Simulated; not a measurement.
## LiCrS2 (P-3m1)

Computed with DFT PBE, scalar-relativistic, plane waves, PAW.

Plane waves to 420 eV, a k mesh through Γ of 9×9×6 on the computed 4-atom cell and Gaussian smearing (0.02 eV); collinear spin from starting moments 0 2.96 0 0 μB.

The structure is relaxed at this level of theory with its symmetry kept. Whether it is the stable form of this composition wasn't checked.

```
CELL_PARAMETERS angstrom
3.50319 0.00000 0.00000
-1.75159 3.03385 0.00000
0.00000 0.00000 5.97689
ATOMIC_POSITIONS crystal
Li 0.00000 0.00000 0.50000
Cr 0.00000 0.00000 0.00000
S 0.33333 0.66667 0.22183
S 0.66667 0.33333 0.77817
```

```
Space group                                                       : P-3m1 (No. 164)
Volume per atom                                                   : 15.88 Å³
Formation energy from the elements' standard states (uncorrected) : -1.015 eV/atom
Kohn–Sham band gap                                                : 0.75 eV
Löwdin character of the top 1 eV of the valence band              : Cr 3d 64 %, S 3p 33 %
Löwdin character of the lowest 1 eV of the conduction band        : Cr 3d 69 %, S 3p 21 %, unprojected 5 % (semilocal functionals without a Hubbard U place empty 3d levels too low)
Bader charges (e)                                                 : Li (1 in the cell) 0.88, Cr (1 in the cell) 1.29, S (2 in the cell) -1.09
Total moment                                                      : 3.00 μB per cell
Site moments (μB; atoms counted from 1 over the whole cell)       : Cr (atom 2) 2.69
```

The cell holds one magnetic atom, so it can only be ferromagnetic; an antiferromagnetic order may lie lower.

Only this magnetic start was tried.

Cost: 1 run of about 1.1 core-minutes, on Arm Neoverse V1 (shared hosts).